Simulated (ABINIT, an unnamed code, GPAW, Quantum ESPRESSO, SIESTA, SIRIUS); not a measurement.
**BiBrO: programs and potentials compared**

```
Bi Br O
1.0
     3.91600    0.00000    0.00000
     0.00000    3.91600    0.00000
     0.00000    0.00000    8.07700
Bi Br O
2 2 2
Direct
  0.50000 0.00000 0.84600
  0.00000 0.50000 0.15400
  0.50000 0.00000 0.34700
  0.00000 0.50000 0.65300
  0.50000 0.50000 0.00000
  0.00000 0.00000 0.00000
```

Alike in all runs: task single point; functional PBEsol; k mesh 7 × 7 × 4; occupations fermi-dirac, width 0.05 eV; no spin polarisation; no spin-orbit coupling. Pressure is positive in compression and, in plane waves, holds the error of the finite cutoff.

```tsv
program and potentials	plane-wave cutoff (eV)	notes	pressure (GPa)	largest force (eV/Å)
SIESTA, files PseudoDojo sr-pbesol-0.4.1-standard, DZP (energy shift 0.003 Ry; two zetas on semicore shells)	-	atomic basis	2.47	0.689
Quantum ESPRESSO, PseudoDojo 0.4.1 SR PBEsol standard	1143	-	0.36	0.248
GPAW, PAW data sets generated for this functional	800	-	-0.22	0.144
ABINIT, PseudoDojo NC SR PBEsol v0.4.1 standard	1143	-	0.38	0.248
unnamed code, all-electron LAPW, scalar-relativistic	-	-	0.00	0.158
SIRIUS, all-electron FP-LAPW, apw+lo standard	-	-	-	0.139
```

Force on atom 1 (Bi), eV/Å:

```json
{"program and potentials": "SIESTA, files PseudoDojo sr-pbesol-0.4.1-standard, DZP (energy shift 0.003 Ry; two zetas on semicore shells)", "x": "0.000", "y": "0.000", "z": "-0.689"}
{"program and potentials": "Quantum ESPRESSO, PseudoDojo 0.4.1 SR PBEsol standard", "x": "0.000", "y": "0.000", "z": "-0.248"}
{"program and potentials": "GPAW, PAW data sets generated for this functional", "x": "0.000", "y": "0.000", "z": "-0.132"}
{"program and potentials": "ABINIT, PseudoDojo NC SR PBEsol v0.4.1 standard", "x": "0.000", "y": "0.000", "z": "-0.248"}
{"program and potentials": "unnamed code, all-electron LAPW, scalar-relativistic", "x": "0.000", "y": "0.000", "z": "-0.158"}
{"program and potentials": "SIRIUS, all-electron FP-LAPW, apw+lo standard", "x": "0.000", "y": "0.000", "z": "-0.099"}
```

The pressure spans -0.22 (GPAW, PAW data sets generated for this functional) to 2.47 GPa (SIESTA, files PseudoDojo sr-pbesol-0.4.1-standard, DZP (energy shift 0.003 Ry; two zetas on semicore shells)), with all-electron results at 0.00. Rows in atomic bases carry the error of their basis and grid, which can be large.

The functional is the same throughout but for its coding, so the spread measures potentials, basis and numerics; runs on potential files found faulty are left out.

Wall-clock times with 6 atoms in the input: PBEsol single point in the unnamed code, 35 s on 4 threads. The hosts were shared, so the times are rough. The unnamed code was a development build. The version of Quantum ESPRESSO was 7.5.
